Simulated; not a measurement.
## NMR crystallography of GaN with an N vacancy: given against relaxed positions

Start: a supercell of GaN (wurtzite type, P6_3mc) built from an entry of the Crystallography Open Database (COD) (the entry's cell lengths or inner coordinates differ somewhat from later room-temperature determinations), with all atoms left at the host's positions.

```cif
data_structure
_symmetry_space_group_name_H-M 'P 1'
_symmetry_Int_Tables_number 1
_cell_length_a 6.3600
_cell_length_b 6.3600
_cell_length_c 10.3320
_cell_angle_alpha 90.000
_cell_angle_beta 90.000
_cell_angle_gamma 120.000
_cell_volume 361.93
loop_
_atom_site_label
_atom_site_type_symbol
_atom_site_fract_x
_atom_site_fract_y
_atom_site_fract_z
_atom_site_occupancy
Ga1 Ga 0.16667 0.33333 0.00000 1
Ga2 Ga 0.16667 0.33333 0.50000 1
Ga3 Ga 0.16667 0.83333 0.00000 1
Ga4 Ga 0.16667 0.83333 0.50000 1
Ga5 Ga 0.66667 0.33333 0.00000 1
Ga6 Ga 0.66667 0.33333 0.50000 1
Ga7 Ga 0.66667 0.83333 0.00000 1
Ga8 Ga 0.66667 0.83333 0.50000 1
Ga9 Ga 0.33333 0.16667 0.25000 1
Ga10 Ga 0.33333 0.16667 0.75000 1
Ga11 Ga 0.33333 0.66667 0.25000 1
Ga12 Ga 0.33333 0.66667 0.75000 1
Ga13 Ga 0.83333 0.16667 0.25000 1
Ga14 Ga 0.83333 0.16667 0.75000 1
Ga15 Ga 0.83333 0.66667 0.25000 1
Ga16 Ga 0.83333 0.66667 0.75000 1
N17 N 0.16667 0.33333 0.68750 1
N18 N 0.16667 0.83333 0.18750 1
N19 N 0.16667 0.83333 0.68750 1
N20 N 0.66667 0.33333 0.18750 1
N21 N 0.66667 0.33333 0.68750 1
N22 N 0.66667 0.83333 0.18750 1
N23 N 0.66667 0.83333 0.68750 1
N24 N 0.33333 0.16667 0.43750 1
N25 N 0.33333 0.16667 0.93750 1
N26 N 0.33333 0.66667 0.43750 1
N27 N 0.33333 0.66667 0.93750 1
N28 N 0.83333 0.16667 0.43750 1
N29 N 0.83333 0.16667 0.93750 1
N30 N 0.83333 0.66667 0.43750 1
N31 N 0.83333 0.66667 0.93750 1
```

Sites (sets of like atoms) are named by element and the number of their first atom in this list.

Computed with an electronic-structure code: DFT, PBE, plane waves and PAW, scalar-relativistic, collinear spin, 420 eV cutoff, Γ-centred 4×4×2 k-points, Fermi–Dirac smearing 0.01 eV, cell charge +2. Start moments as typed (μB): 0.5 0 0 0 0 0 0 0 0.5 0 0.5 0 0.5 0 0 0 0 0 0 0 0 0 0 0 0 0 0 0 0 0 0 by atom.

The largest force at the start is 0.69 eV/Å. Relaxing the ions at fixed cell moves them by 0.270 Å at most (atom 1, Ga) and 0.065 Å rms.

```
site  atom  moved (Å)   first shell before    first shell after  V_zz before (10²¹ V/m²)  η before
 Ga1     1      0.270        3 N at 1.95 Å        3 N at 1.88 Å                    14.00      0.00
 Ga3     3      0.031   4 N at 1.94–1.95 Å   4 N at 1.92–1.96 Å                    -0.36      0.63
 Ga4     4      0.027   4 N at 1.94–1.95 Å   4 N at 1.93–1.96 Å                    -0.81      0.57
 Ga9     9      0.119   3 N at 1.94–1.95 Å   3 N at 1.90–1.93 Å                    12.93      0.13
Ga10    10      0.033   4 N at 1.94–1.95 Å   4 N at 1.93–1.99 Å                     0.30      0.90
Ga16    16      0.005   4 N at 1.94–1.95 Å   4 N at 1.94–1.95 Å                    -0.99      0.00
 N17    17      0.029  4 Ga at 1.94–1.95 Å       4 Ga at 1.94 Å                    -0.68      0.00
 N18    18      0.017  4 Ga at 1.94–1.95 Å  4 Ga at 1.93–1.96 Å                     2.65      0.15
 N19    19      0.013  4 Ga at 1.94–1.95 Å  4 Ga at 1.93–1.94 Å                    -0.63      0.25
 N24    24      0.011  4 Ga at 1.94–1.95 Å  4 Ga at 1.90–1.96 Å                     1.41      0.15
 N25    25      0.030  4 Ga at 1.94–1.95 Å  4 Ga at 1.88–1.99 Å                     1.54      0.24
 N30    30      0.013  4 Ga at 1.94–1.95 Å  4 Ga at 1.92–1.93 Å                    -0.44      0.00
```

Problem. What are V_zz and η after the relaxation?

Solution. 

```csv
site,atom,V_zz after,η after,change of V_zz
Ga1,1,24.1,0.00,+10.10
Ga3,3,2.65,0.63,–
Ga4,4,-2.16,0.89,-1.35
Ga9,9,18.20,0.17,+5.27
Ga10,10,4.15,0.24,+3.85
Ga16,16,0.73,0.00,+1.72
N17,17,0.52,0.00,+1.20
N18,18,2.69,0.56,+0.04
N19,19,0.40,0.41,+1.03
N24,24,1.70,0.33,+0.29
N25,25,1.33,0.41,-0.21
N30,30,0.28,0.00,+0.72
```

The largest change of V_zz along a kept axis is on Ga1, from 14.00 to 24.1. Small gradients that grow severalfold: Ga3 (-0.36 to 2.65), Ga10 (0.30 to 4.15). In per cent, |V_zz| changes by +41 to +72 on Ga, +2 on N (all sites that start above 2). Where |V_zz| stays above 0.1 and the axes keep their order, η moves most on N18, from 0.15 to 0.56. On N25, N24, Ga10 V_xx and V_yy change places (or their axes turn by over 50°), so the two values of η hide a larger change. V_zz changes sign on Ga16 (same axis), N17 (same axis), N19 (same axis), N30 (same axis). On Ga3 the largest principal value lies along another axis in the second run, so the two V_zz can't be compared directly. The table leaves out 3 of the 15 sites, with |V_zz| up to 2.53; their tensors move by 1.45 at most along any direction. The statements above cover all sites. The electronic state changes along with the positions (absolute moment from 0.4 to 0.1 μB), so the changes aren't those of geometry alone. The host's own positions weren't relaxed first, so part of the change far from the defect can be the host's relaxation.

The defect repeats with the cell of 31 atoms, so it feels its images: sites between two images don't show the values beside a lone defect, and zeros or small values of η there can come from the images' arrangement. Ga and N carry a gradient in the pure host already, so the values there aren't the defect's effect alone. The partly filled level is held symmetric here, which is probably an artefact: real centres of this kind distort or bind the carrier to one neighbour. A uniform background compensates the cell's charge. The defect cell has no gap above 0.1 eV on its mesh, so the values can hang on the smearing and the k-mesh.
Before: The cell keeps the host's lattice, and with the defect in it the PBE pressure is 9 GPa (in a charged cell this depends on the convention for the mean potential). The neighbours have not yet relaxed around the defect (largest force 0.69 eV/Å), and relaxing can change the values around it severalfold.
After: The relaxation keeps the symmetry of the vacancy's site, so distortions that break it, Jahn–Teller ones too, aren't explored. The cell keeps the host's lattice, and with the defect in it the PBE pressure is 11 GPa (in a charged cell this depends on the convention for the mean potential). The run lost most of its start moments on Ga; a state with other moments may lie lower.

Of two timed runs behind this (inputs of 31 atoms), the shorter took 76 s of wall time and the longer 4.8 min, on 4 threads of Arm Neoverse V1. Launch command: `dft run input.yaml --threads 4 --pin off --max-ram 8192MiB --backend cpu --events-out ev --progress --plain --runs-dir out`. The machines were shared, and the program was a development build.
